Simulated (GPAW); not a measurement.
Crystal: CaS (Oldhamite).

```
Ca S
1.0
     0.00000    2.84300    2.84300
     2.84300    0.00000    2.84300
     2.84300    2.84300    0.00000
Ca S
1 1
Direct
  0.00000 0.00000 0.00000
  0.50000 0.50000 0.50000
```

Program: GPAW 26.7.0. Alike in all runs: potentials or basis the program's PAW data sets (release 1.2.1) made for this functional, pw; no spin polarisation; cell as given; k mesh 8 × 8 × 8; cutoff (eV) 600.

Order these runs on this cell by their pressure, lowest first.
A. level RPBE; smearing gaussian 0.02 eV
B. level revPBE+D3(BJ); smearing gaussian 0.05 eV; band path GXWKGLUWLK,UX; band points 80
C. level LDA; smearing gaussian 0.02 eV

C (-3.6 GPa), B (-1.9 GPa), A (3.3 GPa).

Run times: 3 timed runs behind this (inputs of 2 atoms) took 20 to 57 s of wall time each, on one thread of AMD EPYC 7R43 (Zen 3). The hosts were shared with other jobs, which can slow a run.
